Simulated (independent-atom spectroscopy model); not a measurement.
Line intensities are computed for a thin foil, without absorption or detector efficiency. Only a fixed set of main lines is modelled (Kα, Kβ; from Sc Lℓ, Lη, Lα, Lβ1-4,6,15, Lγ1-3; from Gd Mα and Mβ, which are rough), and Siegbahn partners within 80 eV are merged at their weighted mean. Lines under 0.5 % are left out. Conditions: 200 keV beam, spectrum up to 20 keV.

Question: Every element of the compound shows at least one peak. Which elements are present, and in what ratio?

```csv
energy (keV),relative intensity
0.525,70.1
0.556,1.5
0.637,11.1
0.648,3.4
0.720,0.68
0.743,6.9
0.760,1.8
0.851,93.4
0.868,25.7
0.940,5.0
5.895,17.6
6.490,2.4
7.472,100.0
8.265,13.6
```

In this model the signal per atom, relative to the largest, is 0.499 for the peak at 0.525, 1.00 for the peak at 5.895, 0.949 for the peak at 7.472.

Answer: MnNi₆O₈. Assignments: 0.525 O Kα1,2, 0.556 Mn Lℓ, 0.637 Mn Lα1,2, 0.648 Mn Lβ1, 0.720 Mn Lβ3,4, 0.743 Ni Lℓ, 0.760 Ni Lη, 0.851 Ni Lα1,2, 0.868 Ni Lβ1, 0.940 Ni Lβ3,4, 5.895 Mn Kα1,2, 6.490 Mn Kβ1,3, 7.472 Ni Kα1,2, 8.265 Ni Kβ1,3. Intensity over signal per atom gives O 70.1/0.499 ≈ 140, Mn 17.6/1.00 ≈ 18, Ni 100.0/0.949 ≈ 110, in the ratio 8 : 1 : 6.
